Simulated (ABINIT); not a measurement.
Runs of ABINIT 10.8.3 (patched build) on InPd. The structure is cubic, space group Pm-3m (No. 221). Conventional cell: a = 3.272 Å, b = 3.272 Å, c = 3.272 Å, α = 90.00°, β = 90.00°, γ = 90.00°. In (site symmetry m-3m) has 8 Pd at 2.83 Å as nearest neighbours. Pd (site symmetry m-3m) has 8 In at 2.83 Å as nearest neighbours. The cell comes from a database or a generator and needn't be the stable form of this composition.

| task | potentials or basis | cell | k mesh | cutoff (eV) | smearing | cell freedom (optcell) | optimiser (ionmov) | cutoff smearing ecutsm (Ha) | force stop (Ha/bohr) | fine-grid cutoff | gap on the mesh (eV) | pressure (GPa) |
| --- | --- | --- | --- | --- | --- | --- | --- | --- | --- | --- | --- | --- |
| relaxation of cell and atoms | JTH PAW PBE v2.0 | relaxed | 6 × 6 × 6 | 599 | fermi-dirac 0.05 eV | 2 | 2 | 0.5 | 2e-05 | 1197.3 eV | none | 0.0 |
| positron lifetime | JTH PAW PBE v2.0 | cell relaxed at zero pressure by an earlier run | 6 × 6 × 6 | 599 | fermi-dirac 0.1 eV | - | - | 0.5 | - | 1197.3 eV | none | 0.0 |
| optical spectrum | PseudoDojo NC SR PBEsol v0.4.1 standard | as given | 12 × 12 × 12, shifted | 1007 | fermi-dirac 0.2 eV | - | - | - | - | - | - | -2.8 |
| single point | PseudoDojo NC SR PBEsol v0.4.1 standard | as given | 6 × 6 × 6 | 1007 | fermi-dirac 0.05 eV | - | - | - | - | - | none | (a) |

Alike in all rows: level PBEsol; no spin polarisation.

Estimate the missing entries.

(a) -2.9.

Caveats: the PAW data sets were made with another functional, which shifts forces and pressure a little (some runs); the PAW basis is incomplete for the positron (some runs); the intraband (Drude) term is left out (some runs); spectra need much finer meshes, so this one isn't converged (some runs); independent-particle spectra lack excitons (some runs).

A k mesh can miss the band edges, and the runs leave out spin-orbit coupling on In, Pd.

A gap of «none» marks a metal or a gap under the smearing width.

Runs at the PBE level aren't shown here.

Run times: 4 timed runs behind this (inputs of 2 atoms) took 20 s to 3.4 min of wall time each, on one thread of Arm Neoverse V1 or Intel Xeon 6975P-C (Granite Rapids). Among them: PBEsol single point, 20 s; PBEsol cell relaxation, 2.3 min. This isn't a like-for-like benchmark. The hosts were shared, so the times are rough.
